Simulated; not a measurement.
The system is Cr.

```
Cr
1.0
     1.14705   -2.46703    0.00000
     1.14705    2.46703    0.00000
     0.00000    0.00000    4.06431
Cr
2
Cartesian
  1.1471 -1.8282 3.0482
  1.1471 1.8282 1.0161
```

This isn't the form of Cr at room conditions, which is bcc.

Base run:

```yaml
Program: an electronic-structure code
Functional: PBEsol
Potentials_or_basis: built-in PAW
Cutoff: "420 eV (not typed: the program's choice for these potentials)"
k_mesh: 11 × 11 × 6
Occupations: fermi-dirac, width 0.05 eV
Spin: collinear spin, ferromagnetic start
Starting_moments: "[2.25, 2.25] μB"
Fixed_moment: 4.5 μB
```

Its results: pressure 29.6 GPa; site moments Cr +1.88 μB; largest force 0.466 eV/Å.

Question: The run is repeated on the same cell with these changes: fixed moment from 4.5 μB to 7.5 μB; moments at the start from [2.25, 2.25] to [3.75, 3.75]. What comes out?

Answer: Pressure 84.1 GPa; site moments Cr +3.05 μB; largest force 0.686 eV/Å.

Caveats: the pressure on the cell as given is tens of GPa; the total moment is fixed, so each spin has its own Fermi level; the PAW data sets come from PBE, with cores solved anew for the run's functional, which leaves a small shift of forces and pressure; the thresholds are loose for stress.

Of two timed runs behind this (PBEsol single point; inputs of 2 atoms), the shorter needed 4.8 s of wall time and the longer 5.5 s, on 2 threads of Arm Neoverse V1. Launch command: `dft run input.yaml --threads 2 --pin off --max-ram 5632MiB --backend cpu --events-out ev --progress --plain --runs-dir out`. The hosts were shared, and the program was a development build.
